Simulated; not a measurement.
Runs of the program on CuPt. The structure is trigonal, space group R-3m (No. 166). Conventional cell: a = 2.725 Å, b = 2.725 Å, c = 12.733 Å, α = 90.00°, β = 90.00°, γ = 120.00°. Around Pt (site symmetry -3m) lie 6 Cu at 2.64 Å and 6 Pt at 2.72 Å. Cu (site symmetry -3m) is surrounded by 6 Pt at 2.64 Å and 6 Cu at 2.72 Å. The cell comes from a database or a generator and needn't be the stable form of this composition.

```tsv
task	level	spin	cell	k mesh	smearing	points for each segment of the path	gap on the mesh (eV)	pressure (GPa)	relaxed volume (Å³/atom)
band structure	PBEsol	SOC, no magnetisation	as given	8 × 8 × 8	fermi-dirac 0.05 eV	14	none	-3.9	-
single point	PBE	off	as given	11 × 11 × 11	gaussian 0.027 eV	-	none	5.6	-
phonons	LDA	off	as given	8 × 8 × 8	fermi-dirac 0.05 eV	-	none	-	-
relaxation of cell and atoms	RPBE	off	relaxed	11 × 11 × 11	fermi-dirac 0.05 eV	-	none	0.0	(a)
relaxation of cell and atoms	BLYP+D4	off	relaxed	11 × 11 × 11	fermi-dirac 0.05 eV	-	none	0.0	(b)
single point	PBE	off	as given	11 × 11 × 11	gaussian 0.028 eV	-	none	5.6	-
band structure	RPBE	off	as given	11 × 11 × 11	fermi-dirac 0.05 eV	14	none	10.2	-
band structure	revPBE	off	as given	11 × 11 × 11	fermi-dirac 0.05 eV	14	none	8.9	-
```

Alike in all rows: potentials or basis built-in PAW; cutoff (eV) 420.

Q: Estimate the missing entries.

A: (a) 14.35; (b) 13.85.

Caveats: the PAW data sets come from PBE, with cores solved anew for the run's functional, which leaves a small shift of forces and pressure (some runs); the plane-wave basis is chosen anew once the cell has moved, so the energies of steps on either side of that aren't comparable (some runs); spin-orbit coupling is left out, which moves the levels of the heavy elements (some runs); pairwise dispersion overbinds metals, which lowers pressure and volume (some runs).

A k mesh can miss the band edges, and rows without SOC leave out spin-orbit coupling on Pt.

A gap of «none» marks a metal or a gap under the smearing width.

Wall time of the runs: PBE single point (2 runs, 2 atoms), 8.1 to 8.4 s each; revPBE band structure (2 atoms), 9.9 s; RPBE band structure (2 atoms), 11 s; BLYP+D4 cell relaxation (2 atoms), 36 s; RPBE cell relaxation (2 atoms), 42 s; PBEsol band structure with spin-orbit coupling (2 atoms), 54 s; LDA phonon run, 72 s. They ran on 2 threads of Intel Xeon at 2.5 GHz (Skylake/Cascade Lake). Launch command: `dft run input.yaml --threads 2 --pin off --max-ram 5632MiB --backend cpu --events-out ev --progress --plain --runs-dir out`. Each time covers all that its run computed. The hosts were shared, and the program was a development build.
